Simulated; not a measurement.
**Cr3As: band structure with PBEsol**

Cr3As:

```
As Cr
1.0
     0.00000    2.88728    2.88728
     2.88728    0.00000    2.88728
     2.88728    2.88728    0.00000
As Cr
1 3
Cartesian
  0.0000 0.0000 0.0000
  2.8873 2.8873 2.8873
  4.3309 4.3309 4.3309
  1.4436 1.4436 1.4436
```

The cell comes from a database or a generator and needn't be the stable form of this composition.

```yaml
Program: an electronic-structure code
Task: band structure
Functional: PBEsol
Potentials_or_basis: all-electron LAPW, scalar-relativistic
Cutoff: 276 eV (chosen from the basis error)
Basis_error_allowed: 0.002 eV/atom
k_mesh: 8 × 8 × 8
Occupations: fermi-dirac, width 0.05 eV
Spin: collinear spin, ferromagnetic start
Starting_moments: "[0.0, 3.0, 3.0, 3.0] μB"
```

The pressure is -3.7 GPa, the band gap along the path is none (metal or under the smearing width) and the net moment is -0.62 μB per cell. The absolute moment is 3.63 μB per cell and the site moments are As +0.02; Cr +1.41, -1.01 μB.

Levels at the corners of the path, in eV from the Fermi level:
Spin up:
| point | band 29 | band 30 | band 31 | band 32 | band 33 | band 34 | band 35 | band 36 | band 37 | band 38 |
| --- | --- | --- | --- | --- | --- | --- | --- | --- | --- | --- |
| Γ | -2.05 | -2.05 | 0.22 | 0.85 | 0.85 | 1.36 | 1.36 | 1.36 | 2.02 | 2.02 |
| X | -2.01 | -1.52 | -1.39 | -0.46 | 0.17 | 0.17 | 0.96 | 1.36 | 1.66 | 1.66 |
| W | -1.89 | -1.03 | -0.73 | -0.73 | 0.02 | 0.23 | 0.64 | 0.89 | 0.89 | 2.17 |
| K | -1.76 | -0.98 | -0.80 | -0.53 | -0.15 | -0.04 | 0.38 | 1.15 | 1.74 | 1.95 |
| Γ | -2.05 | -2.05 | 0.22 | 0.85 | 0.85 | 1.36 | 1.36 | 1.36 | 2.02 | 2.02 |
| L | -1.35 | -1.35 | -0.32 | -0.10 | -0.10 | 0.38 | 0.38 | 1.19 | 1.19 | 1.21 |
| U | -1.76 | -0.98 | -0.80 | -0.53 | -0.15 | -0.04 | 0.38 | 1.15 | 1.74 | 1.95 |
| W | -1.89 | -1.03 | -0.73 | -0.73 | 0.02 | 0.23 | 0.64 | 0.89 | 0.89 | 2.17 |
Spin down:
```csv
point,band 31,band 32,band 33,band 34,band 35,band 36
Γ,0.33,0.43,0.43,0.43,1.31,1.31
X,-0.64,-0.64,0.02,0.26,1.00,1.15
W,-1.34,-0.97,-0.38,0.94,0.94,0.94
K,-1.08,-0.95,-0.49,0.79,0.86,1.33
Γ,0.33,0.43,0.43,0.43,1.31,1.31
L,-0.97,-0.93,-0.93,1.03,1.03,1.41
U,-1.08,-0.95,-0.49,0.79,0.86,1.33
W,-1.34,-0.97,-0.38,0.94,0.94,0.94
```

Run time: 28 s on 4 threads of Arm Neoverse V2, with other jobs on the host, peak memory 0.65 GiB.

Caveat: the starting moments weren't kept.
